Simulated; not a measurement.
Stress against strain in TlF

```xyz
2
Lattice="-1.8855 1.8855 3.0575 1.8855 -1.8855 3.0575 1.8855 1.8855 -3.0575" Properties=species:S:1:pos:R:3 pbc="T T T"
Tl    0.0000    0.0000    0.0000
F     0.0000    0.0000    3.0575
```

Atoms are numbered in the order listed.

The cell is COD entry 1542071, as deposited and not checked against the literature; nothing was relaxed.

No spin–orbit coupling, which matters for the heavy atoms here.

Computed with an electronic-structure code, DFT, LDA, all-electron LAPW, scalar-relativistic.

The runs use a Γ-centred 10×10×10 k mesh, Fermi–Dirac smearing of 0.02 eV, basis error target 0.25 meV/atom, no spin polarisation.

The strain is applied along the Cartesian axes of the cell as listed (the other components stay zero). Fractional coordinates are held (clamped ions).

σ is the change of stress from the unstrained cell, whose pressure is -2.24 GPa (positive in compression); in σ tension is positive, so slopes are stress–strain coefficients at that pressure.

Only quantities that a quadratic follows smoothly over the whole series are listed; rougher ones are left out.

```tsv
εxx = εyy	σzz (GPa)	σxx (GPa)
-0.0200	-0.60	-2.73
-0.0100	-0.29	-1.26
0.0000	0.00	0.00
0.0200	0.53	2.01
```

Q: Fit the series and read off the stiffness at zero strain.

A: Least-squares fits y = p0 + p1 x + p2 x² to the rows give σzz (GPa): p1 = 28.2, p2 = -89; σxx (GPa): p1 = 118, p2 = -910. So C13 + C23 = 28 GPa and C11 + C12 = 118 GPa, for these axes.

Q: One run, at εxx = εyy = 0.0100, is withheld. Predict its row.

A: The fits give 0.27, 1.10; the run gave 0.27, 1.09.

Cost: 5 timed runs behind this (inputs of 2 atoms) took 27 to 46 s of wall time each (median 32 s), on one thread of Arm Neoverse V2 or Intel Xeon Platinum 8488C (Sapphire Rapids). Launch command: `dft run input.yaml --threads 1 --pin off --max-ram 3072MiB --backend cpu --events-out ev --progress --plain --runs-dir out`. The hosts were shared, and the program was a development build.
